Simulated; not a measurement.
NbB2, 3 atoms in the cell. Symmetry: P6/mmm, No. 191, hexagonal system. Conventional cell: a = 3.086 Å, b = 3.086 Å, c = 3.306 Å, α = 90.00°, β = 90.00°, γ = 120.00°. Around Nb (site symmetry 6/mmm) lie 12 B at 2.43 Å. B (site symmetry -6m2) has 3 B at 1.78 Å as nearest neighbours. 

* Program: an electronic-structure code
* Task: projected density of states
* Functional: BPBE
* Dispersion: D3(BJ)-ATM
* Potentials or basis: PseudoDojo stringent (PBE files)
* Cutoff: 1116 eV
* Density cutoff: 4463 eV
* k mesh: 10 × 10 × 8
* Occupations: gaussian, width 0.01 eV
* Spin: non-collinear spin, ferromagnetic start
* Starting moments: [[0.0, 0.0, 0.5], [0.0, 0.0, 0.0], [0.0, 0.0, 0.0]] μB

Potentials or basis: PseudoDojo stringent (PBE files).

The run is started by

```sh
$ dft run input.yaml --threads 2 --pin off --max-ram 5120MiB --backend cpu --events-out ev --progress --plain --runs-dir out
```

Hardware: 2 threads of Arm Neoverse V2, with other jobs on the host.

**Question.** How long does it take, and how much memory?

**Answer.** Run time: 68 s on 2 threads of Arm Neoverse V2 (shared host), peak memory 0.74 GiB. Counts: scf iterations 15, plane waves 2293, k points 70, bands 14.
